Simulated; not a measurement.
**LaP: the effect of functional**

The system is LaP.

```
CELL_PARAMETERS angstrom
0.00000 3.01250 3.01250
3.01250 0.00000 3.01250
3.01250 3.01250 0.00000
ATOMIC_POSITIONS crystal
La 0.00000 0.00000 0.00000
P 0.50000 0.50000 0.50000
```

Alike in all runs:

```yaml
Program: an electronic-structure code
Task: band structure
Potentials_or_basis: built-in PAW
Cutoff: "420 eV (not typed: the program's choice for these potentials)"
k_mesh: 8 × 8 × 8
Occupations: fermi-dirac, width 0.05 eV
Spin: no spin polarisation
```

| functional | pressure (GPa) |
| --- | --- |
| LDA | -3.2 |
| PBE | 1.0 |
| PBEsol | ? |
| RPBE | 2.8 |
| revPBE | 2.3 |
| BLYP | 4.9 |

Problem. What does the run with functional PBEsol give?

Solution. Pressure -1.7 GPa.

Caveats: the PAW data sets come from PBE, with cores solved anew for the run's functional, which leaves a small shift of forces and pressure (some runs).

Time and hardware: 6 timed runs behind this (inputs of 2 atoms) took 1.4 to 2 s of wall time each (median 1.5 s), on 2 threads of Arm Neoverse V2. The hosts were shared with other jobs. The program was a development build.
